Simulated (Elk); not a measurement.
**Doping CdCl$_{2}$ through the nuclear charge of Cd**

Fractional nuclear charges stand for the mean of neighbouring elements (the virtual-crystal approximation); no such atom exists.

The cell is held:

```
cell (Å)
  1.9250 1.1114 5.8200
  -1.9250 1.1114 5.8200
  0.0000 -2.2228 5.8200
atom  nuclear charge  fractional position
  1  48.00  0.0000 0.0000 0.0000
  2  17.00  0.2500 0.2500 0.2500
  3  17.00  0.7500 0.7500 0.7500
```

The cell is entry 9009125 of the Crystallography Open Database, unrelaxed; the entry departs somewhat from later or room-temperature determinations.

All numbers are LDA results (scalar-relativistic) from Elk 11.2.3 (with local patches), with a Γ-centred 10×10×10 k mesh, Fermi–Dirac smearing of 0.054 eV, R·Kmax = 7.5, lmax = 8, sphere radii Cd 2.58, Cl 2.18 bohr, no spin polarisation. Methods: all-electron APW+lo with Dirac cores.

The Elk basis is close to the shipped one, so empty levels can be off by a tenth of an eV or more.

Atom 1 changes charge, and the electrons follow. A fractional atom takes the basis of the next heavier element. The Cl 2p3/2 level counts as depth below the Fermi level (valence top where gapped). N(EF) comes from the interpolated density of states, gaps from the mesh and a band path.

```json
{"charges": "48.00 (Cd)", "gap (eV)": "3.08", "N(EF), interpolated DOS (states/eV/atom)": "0", "sphere electrons − Z, atom 1": "-1.519", "interstitial electrons": "4.405", "Cl 2p3/2 (eV)": "182.71"}
{"charges": "48.05 (Cd–In)", "gap (eV)": "0.00", "N(EF), interpolated DOS (states/eV/atom)": "0.05", "sphere electrons − Z, atom 1": "-1.531", "interstitial electrons": "4.418", "Cl 2p3/2 (eV)": "186.34"}
{"charges": "48.20 (Cd–In)", "gap (eV)": "0.00", "N(EF), interpolated DOS (states/eV/atom)": "?", "sphere electrons − Z, atom 1": "-1.564", "interstitial electrons": "4.448", "Cl 2p3/2 (eV)": "186.63"}
{"charges": "host + 0.20 e on a uniform background", "gap (eV)": "0.00", "N(EF), interpolated DOS (states/eV/atom)": "0.29", "sphere electrons − Z, atom 1": "-1.464", "interstitial electrons": "4.503", "Cl 2p3/2 (eV)": "186.79"}
```

Question: Fill in "N(EF), interpolated DOS (states/eV/atom)" for the row "48.20 (Cd–In)".

Answer: 0.34.

Time and hardware: 4 timed runs behind this (inputs of 3 atoms) took 2.4 to 2.5 min of wall time each, on one thread of Arm Neoverse N1. Launch command: `OMP_NUM_THREADS=1 elk`. The machines were shared with other jobs, which can slow a run.
